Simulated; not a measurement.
# Gradients around a point defect in SiC with Al replacing Si

Defect: Al replacing Si, cell charge -1, 54 atoms; a supercell of SiC (zinc blende type, F-43m) built from a structure deposited in the COD, with the ions relaxed around the defect (PBE).

Space group F-43m (No. 216); a = 13.0740 Å.

```
site  Wyckoff  site symmetry       x       y       z
  Al       4a           -43m  0.0000  0.0000  0.0000
 Si2      48h            ..m  0.1663  0.9988  0.1663
 Si5      16e            .3m  0.3331  0.8331  0.1669
 Si9      16e            .3m  0.6666  0.6666  0.3334
Si15      24f           2.mm  0.5000  0.6670  0.5000
 C28      16e            .3m  0.0867  0.9133  0.0867
 C29      24g           2.mm  0.2500  0.9170  0.2500
 C33      48h            ..m  0.5834  0.7501  0.4166
 C41      16e            .3m  0.4167  0.5833  0.4167
 C54       4c           -43m  0.7500  0.2500  0.7500
```

One atom of each set is listed; the run and its k-mesh use a cell of 54 atoms with edges of 9.24, 9.24, 9.24 Å.

Computed with an electronic-structure code: DFT, PBE, plane waves and PAW (field gradients read without the response of the frozen cores, which leaves them typically 4 to 6 % off), scalar-relativistic, 420 eV cutoff, Γ-centred 3×3×3 k-points, Fermi–Dirac smearing 0.01 eV, cell charge -1.

Conventions: |V_zz| ≥ |V_yy| ≥ |V_xx|, η = (V_xx − V_yy)/V_zz, C_Q = eQV_zz/h.

Moments used: Q(27Al) = 146.6 mb. A dash for C_Q marks nuclei without such a moment.

Problem. What gradients do the nuclei at and around the defect feel?

Solution. The run is not spin-polarised.

```csv
site,atoms alike,distance (Å),V_zz (10²¹ V/m²),η,C_Q (MHz)
Al,1,0.00,0.00,–,0
C28,4,1.96,-1.29,0.00,–
Si2,12,3.08,-1.12,0.57,–
C33,12,3.61,0.038,0.76,–
Si15,6,4.35,-0.19,0.87,–
C29,6,4.75,-0.43,0.28,–
Si9,4,5.34,0.13,0.00,–
Si5,4,5.34,0.25,0.00,–
C41,4,5.66,0.005,0.00,–
C54,1,5.66,0.00,–,–
```

In the pure host every site is cubic and has no gradient, so all of these come from the defect and its images; values under about 0.05 can also be noise of the relaxation.

The impurity has 4 C at 1.96 Å.

The defect repeats with the cell of 54 atoms, so it feels its images. C29, Si9, Si5, C41 and C54 lie about as near to a second image as to the first, so V_zz and η there (zeros too) aren't those beside a lone defect. The relaxation keeps the site symmetry -43m of the start, so the impurity can't leave its site; a start off the site could end lower. A uniform background compensates the cell's charge. Where η is near 1 the sign of V_zz means little.

The relaxation (7 steps) took 41 s of wall time (2.3 min of CPU time) and 2.2 GiB at its peak, on 4 threads of Intel Xeon Platinum 8488C (Sapphire Rapids) (x86_64; 16 cores open to the job, memory cap 8.0 GiB, no GPU), a shared host with a load of 0.3 a core.
